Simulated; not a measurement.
Runs of the program on Fe. The structure is hexagonal, space group P6_3/mmc (No. 194). The conventional cell has a = 2.434 Å, b = 2.434 Å, c = 3.842 Å, α = 90.00°, β = 90.00°, γ = 120.00°. Fe (site symmetry -6m2) has 12 Fe at 2.38 to 2.43 Å as nearest neighbours. This isn't the form of Fe at room conditions, which is bcc.

```csv
spin,fixed moment (μB),pressure (GPa),moment (μB)
"collinear, ferromagnetic start",6.0,79.8,6.00
"collinear, ferromagnetic start",3.0,30.9,3.00
"collinear, program default start",0.0,(a),0.00
"collinear, ferromagnetic start",12.0,362.2,12.00
"collinear, ferromagnetic start",7.5,124.9,7.50
"collinear, ferromagnetic start",9.0,194.2,9.00
"collinear, ferromagnetic start",4.5,51.3,4.50
"collinear, ferromagnetic start",1.5,16.3,1.50
```

Alike in all rows: task single point; level PBE; potentials or basis built-in PAW; cell as given; k mesh 10 × 10 × 6; cutoff (eV) 420; smearing fermi-dirac 0.05 eV.

Q: Estimate the missing entries.

A: (a) 10.8.

Caveats: the total moment is fixed, so each spin has its own Fermi level; the thresholds are loose for stress; the pressure on the cell as given is tens of GPa (some runs).

Run times: 8 timed runs behind this (PBE single point; inputs of 2 atoms) took 1.5 to 2.7 s of wall time each (median 2 s), on 2 threads of Arm Neoverse V2. Launch command: `dft run input.yaml --threads 2 --pin off --max-ram 5632MiB --backend cpu --events-out ev --progress --plain --runs-dir out`. The hosts were shared with other jobs. The program was a development build.
